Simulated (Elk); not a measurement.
Input of an Elk 11.2.3 (patched build) run:

elk.in

```
tasks
  0
  21

xctype
  100 208 12

rgkmax
  8.0

gmaxvr
  14.0

lmaxapw
  9

lmaxo
  8

nrmtscf
  1.5

nempty
  12

epsengy
  1e-05

maxscl
  80

stype
  3

swidth
  0.001837466

spinorb
  .true.

cmagz
  .true.

metagga
  .true.

plot1d
  10 80
  0.0 0.0 0.0
  0.5 0.0 0.5
  0.5 0.25 0.75
  0.375 0.375 0.75
  0.0 0.0 0.0
  0.5 0.5 0.5
  0.625 0.25 0.625
  0.5 0.25 0.75
  0.5 0.5 0.5
  0.375 0.375 0.75

sppath
  './'

avec
  0.00000000000 5.78379026334 5.78379026334
  5.78379026334 0.00000000000 5.78379026334
  5.78379026334 5.78379026334 0.00000000000

atoms
  2
  'Pb.in'
  1
  0.0000000000 0.0000000000 0.0000000000   0.000 0.000 0.000
  'Se.in'
  1
  0.5000000000 0.5000000000 0.5000000000   0.000 0.000 0.000

ngridk
  8 8 8
```

File Pb.in:

```
 'Pb'                                       : spsymb
 'lead'                                     : spname
  -82.0000                                  : spzn
   377702.4943                              : spmass
  0.220863E-06    2.8000    53.2955    700    : rminsp, rmt, rmaxsp, nrmt
  24                                        : nstsp
   1   0   1   2.00000  T                   : nsp, lsp, ksp, occsp, spcore
   2   0   1   2.00000  T
   2   1   1   2.00000  T
   2   1   2   4.00000  T
   3   0   1   2.00000  T
   3   1   1   2.00000  T
   3   1   2   4.00000  T
   3   2   2   4.00000  T
   3   2   3   6.00000  T
   4   0   1   2.00000  T
   4   1   1   2.00000  T
   4   1   2   4.00000  T
   4   2   2   4.00000  T
   4   2   3   6.00000  T
   4   3   3   6.00000  T
   4   3   4   8.00000  T
   5   0   1   2.00000  T
   5   1   1   2.00000  T
   5   1   2   4.00000  T
   5   2   2   4.00000  F
   5   2   3   6.00000  F
   6   0   1   2.00000  F
   6   1   1   1.00000  F
   6   1   2   1.00000  F
   1                                        : apword
    0.1500   0  F                           : apwe0, apwdm, apwve
   0                                        : nlx
   5                                        : nlorb
   0   2                                    : lorbl, lorbord
    0.1500   0  F                           : lorbe0, lorbdm, lorbve
    0.1500   1  F
   1   2                                    : lorbl, lorbord
    0.1500   0  F                           : lorbe0, lorbdm, lorbve
    0.1500   1  F
   2   2                                    : lorbl, lorbord
    0.1500   0  F                           : lorbe0, lorbdm, lorbve
    0.1500   1  F
   2   2                                    : lorbl, lorbord
    0.1500   0  F                           : lorbe0, lorbdm, lorbve
   -0.7322   0  T
   0   2                                    : lorbl, lorbord
    0.1500   0  F                           : lorbe0, lorbdm, lorbve
   -0.4439   0  T
```

The input Se.in:

```
 'Se'                                       : spsymb
 'selenium'                                 : spname
  -34.0000                                  : spzn
   143935.2749                              : spmass
  0.342997E-06    2.4000    37.1314    500    : rminsp, rmt, rmaxsp, nrmt
  12                                        : nstsp
   1   0   1   2.00000  T                   : nsp, lsp, ksp, occsp, spcore
   2   0   1   2.00000  T
   2   1   1   2.00000  T
   2   1   2   4.00000  T
   3   0   1   2.00000  T
   3   1   1   2.00000  T
   3   1   2   4.00000  T
   3   2   2   4.00000  F
   3   2   3   6.00000  F
   4   0   1   2.00000  F
   4   1   1   2.00000  F
   4   1   2   2.00000  F
   1                                        : apword
    0.1500   0  F                           : apwe0, apwdm, apwve
   0                                        : nlx
   5                                        : nlorb
   0   2                                    : lorbl, lorbord
    0.1500   0  F                           : lorbe0, lorbdm, lorbve
    0.1500   1  F
   1   2                                    : lorbl, lorbord
    0.1500   0  F                           : lorbe0, lorbdm, lorbve
    0.1500   1  F
   2   2                                    : lorbl, lorbord
    0.1500   0  F                           : lorbe0, lorbdm, lorbve
    0.1500   1  F
   2   2                                    : lorbl, lorbord
    0.1500   0  F                           : lorbe0, lorbdm, lorbve
   -1.9444   0  T
   0   2                                    : lorbl, lorbord
    0.1500   0  F                           : lorbe0, lorbdm, lorbve
   -0.6402   0  T
```

Potentials or basis: APW+lo.

The run is started by

```console
$ OMP_NUM_THREADS=4 elk
```

(1) Estimate the band gap along the path.

(2) Estimate the band gap on the k mesh.

Results:

(1) 0.45 eV, direct.

(2) 0.45 eV, direct.

Caveat: this is a model potential without an energy functional, so only levels have meaning; spin-orbit coupling enters by a second variation, which tends to give splittings of heavy p shells too low and no reliable volumes; some core charge leaks from the spheres.

**The experiment to reproduce.**

From a printed reference work, monograph, for a bulk crystal of PbSe at 300 K: band gap 0.28 eV (direct).

Against the measured gap of PbSe, 0.28 eV (direct; 300 K; a printed reference work, monograph), the calculated 0.45 eV is off by +0.17 eV. 2 values of this kind are on record (0.15 to 0.28 eV); this one was drawn at random. The value is that of TB-mBJ, without temperature or zero-point motion.

Time and hardware: the TB-mBJ band structure with spin-orbit coupling behind this (2 atoms in its input) took 14 min of wall time on 4 threads of Arm Neoverse V1. The host was shared with other jobs, which can slow a run.
